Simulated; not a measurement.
MoSe2: pressure against volume, fitted

```yaml
crystal:
  lattice:
    - [1.64600, 0.95032, 6.46400]
    - [-1.64600, 0.95032, 6.46400]
    - [0.00000, -1.90064, 6.46400]
  atoms:
    - { symbol: Mo, position: [0.66670, 0.66670, 0.66670] }
    - { symbol: Se, position: [0.25037, 0.25037, 0.25037] }
    - { symbol: Se, position: [0.41670, 0.41670, 0.41670] }
```

Atoms are numbered in the order listed.

The cell comes from COD entry 1528933, which wasn't checked; take it as a given geometry.

The calculation used DFT, LDA, all-electron LAPW, scalar-relativistic.

Numerical set-up: a Γ-centred 13×13×13 k mesh, Fermi–Dirac smearing of 0.08 eV, basis error target 1 meV/atom, no spin polarisation.

The cell is scaled evenly. Fractional coordinates are held (clamped ions).

| V (Å³/atom) | P (GPa) |
| --- | --- |
| 19.009 | 10.01 |
| 19.413 | 6.43 |
| 19.818 | 3.21 |
| 20.020 | 1.73 |
| 20.222 | 0.33 |
| 20.425 | -1.00 |
| 20.627 | -2.26 |
| 21.436 | -6.66 |

Problem. Fit a third-order Birch–Murnaghan curve to the pressures.

Solution. P = (3B0/2)(y^(7/2) − y^(5/2))[1 + (3/4)(B0′ − 4)(y − 1)] with y = (V0/V)^(2/3) fits within 0.01 GPa for V0 = 20.271 Å³/atom, B0 = 135.0 GPa and B0′ = 4.44.

Problem. Predict the pressure at the withheld volume, 21.031 Å³/atom.

Solution. There y = 0.9758, so the fit gives -4.58 GPa; the run gave -4.58 GPa.

Time and hardware: 9 timed runs behind this (inputs of 3 atoms) took 3.7 to 4.1 min of wall time each (median 3.9 min), on one thread of Intel Xeon Platinum 8488C (Sapphire Rapids). Launch command: `dft run input.yaml --threads 1 --pin off --max-ram 6144MiB --backend cpu --events-out ev --progress --plain --runs-dir out`. The hosts were shared, so the times are rough. The program was a development build.
